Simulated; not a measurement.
## AgAu: how the axes shrink under pressure

AgAu, P-6m2, a = 2.930 Å, c = 4.815 Å. The structure is a Materials Project entry; whether it is the stable form wasn't checked. The program: PBE, PAW, 420 eV, Γ-centred 18×18×10 mesh on 2 atoms, Gaussian smearing 0.10 eV; no spin polarisation. Cell and atoms are relaxed at each pressure, and no other structure is tried, so the rows at high pressure may lie past a change of phase. y = 100 ln(c/c0) with c0 = 4.8147 Å, so nearly a change in per cent. The pressures are the targets, met within 0.06 GPa.

| P (GPa) | y | 100 ln(a/a0) |
| --- | --- | --- |
| -3.0 | ? | ? |
| 0.0 | 0.00 | 0.00 |
| 3.0 | -0.83 | -0.82 |
| 8.0 | -2.02 | -1.96 |
| 15.0 | -3.38 | -3.27 |
| 30.0 | -5.54 | -5.45 |
| 60.0 | -8.46 | -8.51 |

Task: Fit y = c1 P + c2 P² to the other rows, give the linear compressibility along c, and predict the missing y.

Result: Least squares on the rows shown. y = −0.2425 P + 0.001703 P². The linear compressibility along c is −c1/100 = 2.42 per TPa, against 2.34 along a from the same fit to the last column (its missing entry is 0.95): the crystal is about as stiff along both at low pressure. The runs next to zero pressure give 3.07 and 2.93, so a parabola over the whole range misstates the start. With a term in P³ added, the coefficient of P becomes -0.2824, 16 % more, which shows how far this figure hangs on the form. At P = -3.0 the fit asked for gives 0.74. The run gave 1.03, so the fit is 0.29 too low, within twice the rms miss on the fitted rows (0.15).

Spin–orbit coupling is left out, which can shift energies with elements as heavy as these.

Run times: 7 of the runs behind this (inputs of 2 atoms) took 25 to 55 s of wall time each (median 30 s), on one thread (processor not recorded). Of these: PBE cell relaxation, 55 s. The program was a development build.
